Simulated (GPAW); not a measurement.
Crystal: ZrC.

```
Zr C
1.0
     0.00000    2.36500    2.36500
     2.36500    0.00000    2.36500
     2.36500    2.36500    0.00000
Zr C
1 1
Direct
  0.50000 0.50000 0.50000
  0.00000 0.00000 0.00000
```

| Quantity | Value |
| --- | --- |
| Program | GPAW 26.7.0 |
| Task | relaxation of cell and atoms |
| Functional | PBEsol |
| Dispersion | D3(BJ) |
| Potentials or basis | PAW data sets generated in the run's folder for this functional |
| Cutoff | 800 eV |
| Basis | pw |
| k mesh | 10 × 10 × 10 |
| Occupations | fermi-dirac, width 0.05 eV |
| Spin | no spin polarisation |

At the start: pressure -14.1 GPa; volume 13.23 Å³/atom.

Question: How do energy, volume and symmetry change on relaxing?

Answer: Over 4 steps the energy falls by 37.8 meV/atom and the volume is 12.40 Å³/atom (-6.3 %); space group Fm-3m (No. 225, to 0.05 Å).

Step by step:
| step | energy change (eV) | largest force (eV/Å) | pressure (GPa) | volume (Å³) |
| --- | --- | --- | --- | --- |
| 1 | 0.0000 | 0.0000 | -14.12 | 26.46 |
| 2 | -0.0469 | 0.0000 | -9.14 | 25.80 |
| 3 | -0.0754 | 0.0000 | 0.69 | 24.72 |
| 4 | -0.0756 | 0.0000 | -0.03 | 24.79 |

Final structure:
```yaml
crystal:
  lattice:
    - [0.00000, 2.31442, 2.31442]
    - [2.31442, 0.00000, 2.31442]
    - [2.31442, 2.31442, 0.00000]
  atoms:
    - { symbol: Zr, position: [0.50000, 0.50000, 0.50000] }
    - { symbol: C, position: [0.00000, 0.00000, 0.00000] }
```

Caveat: the real-space grid changes only in steps as the cell moves; pairwise dispersion overbinds metals, which lowers pressure and volume.

Run time: the PBEsol+D3(BJ) cell relaxation behind this (2 atoms in its input) took 1.7 min on one thread of Arm Neoverse V1. The host was shared with other jobs, which can slow a run.
